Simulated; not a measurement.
# Cd3Se: convergence with ecutrho ratio

Crystal: Cd3Se.

```xyz
4
Lattice="-2.0410 2.0410 6.0871 2.0410 -2.0410 6.0871 2.0410 2.0410 -6.0871" Properties=species:S:1:pos:R:3 pbc="T T T"
Cd    0.0705    0.0134    6.0730
Cd    2.0410    0.0093    3.0861
Cd   -0.0166    2.0243    3.0658
Se    0.0394    0.0466    0.0112
```

The cell comes from a database or a generator and needn't be the stable form of this composition.

The cell isn't the ideal one: atoms moved at random, drawn with an rms of 0.05 Å.

| Quantity | Value |
| --- | --- |
| Program | unnamed code |
| Task | convergence study |
| Functional | PBE |
| Potentials or basis | built-in PAW |
| Cutoff | 420 eV |
| Density cutoff | 1680 eV |
| k mesh | 5 × 5 × 7 |
| Occupations | fermi-dirac, width 0.1 eV |
| Spin | no spin polarisation |

These are the settings of the first run; the series varies ecutrho ratio, with any setting tied to it.

Hardware: 2 threads of Arm Neoverse V1, with other jobs on the host.

| ecutrho ratio | energy less the tightest run, at zero smearing (meV/atom) | SCF cycles | CPU time (s) | peak memory (GiB) |
| --- | --- | --- | --- | --- |
| 4 | 0.00 | 8 | 39 | 0.53 |
| 5 | 0.00 | 8 | 39 | 0.54 |
| 6 | 0.00 | 8 | 39 | 0.55 |
| 8 | 0.00 | 8 | 40 | 0.58 |
| 10 | 0.00 | 8 | 40 | 0.62 |
| 12 | 0.00 | 8 | 40 | 0.65 |

Against the tightest run, the energy stays within 1 meV/atom from 4 on. The tightest run that finished is the yardstick and may itself not be fully converged.
